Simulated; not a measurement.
## MgNb₂O₆: a run for the field gradients

```yaml
crystal:
  lattice:
    - [14.1875, 0.0, 0.0]
    - [0.0, 5.7001, 0.0]
    - [0.0, 0.0, 5.0331]
  atoms:
    - { symbol: Mg, position: [0.0, 0.1688, 0.25] }
    - { symbol: Mg, position: [0.5, 0.3312, 0.75] }
    - { symbol: Mg, position: [0.0, 0.8312, 0.75] }
    - { symbol: Mg, position: [0.5, 0.6688, 0.25] }
    - { symbol: Nb, position: [0.15993, 0.3181, 0.7538] }
    - { symbol: Nb, position: [0.34007, 0.1819, 0.2538] }
    - { symbol: Nb, position: [0.65993, 0.1819, 0.2462] }
    - { symbol: Nb, position: [0.84007, 0.3181, 0.7462] }
    - { symbol: Nb, position: [0.84007, 0.6819, 0.2462] }
    - { symbol: Nb, position: [0.65993, 0.8181, 0.7462] }
    - { symbol: Nb, position: [0.34007, 0.8181, 0.7538] }
    - { symbol: Nb, position: [0.15993, 0.6819, 0.2538] }
    - { symbol: O, position: [0.0955, 0.3944, 0.4321] }
    - { symbol: O, position: [0.4045, 0.1056, 0.9321] }
    - { symbol: O, position: [0.5955, 0.1056, 0.5679] }
    - { symbol: O, position: [0.9045, 0.3944, 0.0679] }
    - { symbol: O, position: [0.9045, 0.6056, 0.5679] }
    - { symbol: O, position: [0.5955, 0.8944, 0.0679] }
    - { symbol: O, position: [0.4045, 0.8944, 0.4321] }
    - { symbol: O, position: [0.0955, 0.6056, 0.9321] }
    - { symbol: O, position: [0.0796, 0.1163, 0.9077] }
    - { symbol: O, position: [0.4204, 0.3837, 0.4077] }
    - { symbol: O, position: [0.5796, 0.3837, 0.0923] }
    - { symbol: O, position: [0.9204, 0.1163, 0.5923] }
    - { symbol: O, position: [0.9204, 0.8837, 0.0923] }
    - { symbol: O, position: [0.5796, 0.6163, 0.5923] }
    - { symbol: O, position: [0.4204, 0.6163, 0.9077] }
    - { symbol: O, position: [0.0796, 0.8837, 0.4077] }
    - { symbol: O, position: [0.256, 0.1222, 0.5833] }
    - { symbol: O, position: [0.244, 0.3778, 0.0833] }
    - { symbol: O, position: [0.756, 0.3778, 0.4167] }
    - { symbol: O, position: [0.744, 0.1222, 0.9167] }
    - { symbol: O, position: [0.744, 0.8778, 0.4167] }
    - { symbol: O, position: [0.756, 0.6222, 0.9167] }
    - { symbol: O, position: [0.244, 0.6222, 0.5833] }
    - { symbol: O, position: [0.256, 0.8778, 0.0833] }
kpoints:
  mp_grid: { grid: [1, 3, 3] }
scf:
  occupations: { method: fermi_dirac, width: 0.02 }
hamiltonian:
  xc: pbe
  pseudopotentials: { kind: nc }
output:
  forces: true
  stress: true
  populations: true
  efg:
    quadrupole_moments_barn: { Mg: 0.1994, Nb: -0.32, O: -0.02558 }
    contact_densities: true
```

```sh
dft run input.yaml --threads 1 --pin off --max-ram 3072MiB --backend cpu --events-out ev --progress --plain --runs-dir out
```

(1) Does this calculation finish, and if not, why?

## Answers

(1) The input was rejected before any iteration. The program says:

```
Error: output.efg without hamiltonian.pseudopotentials.kind: paw|paw_fr|all_electron or hamiltonian.pseudopotentials.kind: all_electron — the all-electron EFG reconstruction needs the PAW one-centre densities; drop the efg request, or set kind: paw (paw_fr under spin-orbit coupling) (under a functional that reads the kinetic-energy density, kind: paw is refused in some combinations and carries risks of its own in the rest: see hamiltonian.xc for the refusals and hamiltonian.pseudopotentials.kind for the risks, both in the input reference; kind: paw is refused beside gw.static_remainder)
```

Against a sound input the change was `kpoints.mp_grid.grid`: [2, 4, 5] → [1, 3, 3]; `hamiltonian.pseudopotentials`: {kind: paw} → {kind: nc}. The message points to `hamiltonian.pseudopotentials`.

With the sound settings the run converges and gives V_zz (10²¹ V/m²) Mg 0.37 (η 0.21), Nb 6.66 (η 0.31), O13 -2.04 (η 0.51), O21 1.25 (η 0.90), O29 -3.16 (η 0.62); a site carries the number of its first atom in the input. At this cell the PBE pressure is 6 GPa, so with PBE the cell would grow if it were relaxed. The largest force is 0.5 eV/Å, so the atoms aren't at the calculated equilibrium and relaxing them would move these values. Without spin–orbit coupling (the program notes it for Nb) the gradients can shift by some per cent, and by up to a factor of two, as the program warns.
